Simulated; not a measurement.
# Debugging a calculation of TiO

Intended: TiO, PBEsol, plane waves and PAW. The input:

```yaml
crystal:
  lattice:
    - [2.8516080131, 0.0, 0.0]
    - [-1.4258040066, 2.469564981, 0.0]
    - [0.0, 0.0, 5.567503]
  atoms:
    - { symbol: Ti, position: [0.0, 0.0, 0.5] }
    - { symbol: Ti, position: [0.6666666667, 0.3333333333, 0.75] }
    - { symbol: O, position: [0.0, 0.0, 0.0] }
    - { symbol: O, position: [0.3333333333, 0.6666666667, 0.25] }
basis:
  ecutwfc: 420
kpoints:
  mp_grid: { grid: [18, 18, 8] }
hamiltonian:
  xc: pbesol
scf:
  occupations: { method: gaussian, width: 0.1 }
  max_iter: 88
output:
  forces: true
  stress: true
  eigenvalues: true
```

Command:

```bash
dft run input.yaml --threads 1 --pin off --max-ram 2560MiB --backend cpu --events-out ev --progress --plain --runs-dir out
```

Output, shortened (HF is the Harris–Foulkes energy, dr2 the density residual in eV):

```text
Pseudopotential: O, paw, valence charge 6, recommended cutoff 420 eV (normal)
Crystal: 4 atoms, lattice volume = 39.208 Å³
Basis set: ecut = 420 eV, 799 PW (Γ), exchange–correlation on 40×40×80 points (8 copies of the dense FFT grid, shifted against one another)
Bands: 22, of which v1, the nominal top of the filled ones, is band 18 counted from 1 (17 counted from 0)
Symmetry: 6 space group operations
Space group: P3m1 (ITA 156), of the structure as read, at distance tolerance 3.4e-5 Å
k-points: 266 of 2592 (time reversal used)
PAW frozen core: Ti, regenerated for the run's functional, and the local potential with it (the file was generated under x = pbe(κ = 0.804, μ = 0.2195), c = pbe(β = 0.0667))
PAW frozen core: O, regenerated for the run's functional, and the local potential with it (the file was generated under x = pbe(κ = 0.804, μ = 0.2195), c = pbe(β = 0.0667))
Initial density: superposition of atomic densities, corrected by the library's trained network
SCF iter   1: HF=-6065.251980 eV  Δρ=2.82e-2  dr2=5.02e-1
SCF iter   2: HF=-6065.192166 eV  Δρ=1.30e-2  dr2=1.26e-1
SCF iter   3: HF=-6065.171271 eV  Δρ=2.83e-3  dr2=6.53e-3
SCF iter   4: HF=-6065.169967 eV  Δρ=7.94e-4  dr2=4.55e-4
SCF iter   5: HF=-6065.169897 eV  Δρ=2.66e-4  dr2=5.21e-5
SCF iter   6: HF=-6065.169858 eV  Δρ=9.35e-5  dr2=5.18e-6
SCF iter   7: HF=-6065.169858 eV  Δρ=3.26e-5  dr2=6.78e-7
SCF iter   8: F=-6065.169859 eV  HF=-6065.169859 eV  Δρ=8.58e-6  dr2=2.68e-8
SCF 1 converged in 8 iterations: F = -6065.169859 eV  dr2 = 2.68e-8
SCF converged after 8 iterations
Free energy (F): -6065.169859 eV
E sigma→0 (E₀):  -6065.161864 eV
Entropy (-TS):   -0.015990 eV (-3.997 meV/atom)
Fermi energy:    14.124211 eV
--- Forces (eV/Å), atoms counted from 1 ---
  atom   1  Ti     0.00000000     0.00000000   -12.92755907
  atom   2  Ti    -0.00000000    -0.00000000    12.54126369
  atom   3  O     -0.00000000    -0.00000000    -6.40342860
  atom   4  O     -0.00000000    -0.00000000     6.78960224
--- Stress (GPa, compression-positive) ---
       26.138800       0.000000      -0.000000
       -0.000000      26.138800      -0.000000
       -0.000000      -0.000000      20.396291
  P = ⅓ Tr σ = 24.2246 GPa (242.246 kbar)
```

**Question.** The run finished without an error. What is wrong all the same?

**Answer.** The fault is two atoms' positions swapped. Two unlike atoms sit on each other's sites. The cure is the atoms on their own sites.

Fix (which also takes the iteration limit of the reference run):

```diff
 crystal:
   atoms:
-    - { symbol: Ti, position: [0.0, 0.0, 0.5] }
+    - { symbol: Ti, position: [0.33333333, 0.66666667, 0.25] }
-    - { symbol: O, position: [0.3333333333, 0.6666666667, 0.25] }
+    - { symbol: O, position: [0.0, 0.0, 0.5] }
 scf:
-  max_iter: 88
```

Result of the mended run: a pressure of -10.00 GPa, no gap. The faulty run's energy lay 2.37 eV per atom higher.

The mended run took 15 s on 1 thread of Intel(R) Xeon(R) Platinum 8259CL CPU @ 2.50GHz (Skylake/Cascade Lake) (shared host), peak memory 0.46 GiB.

This form isn't the usual stable structure of the compound.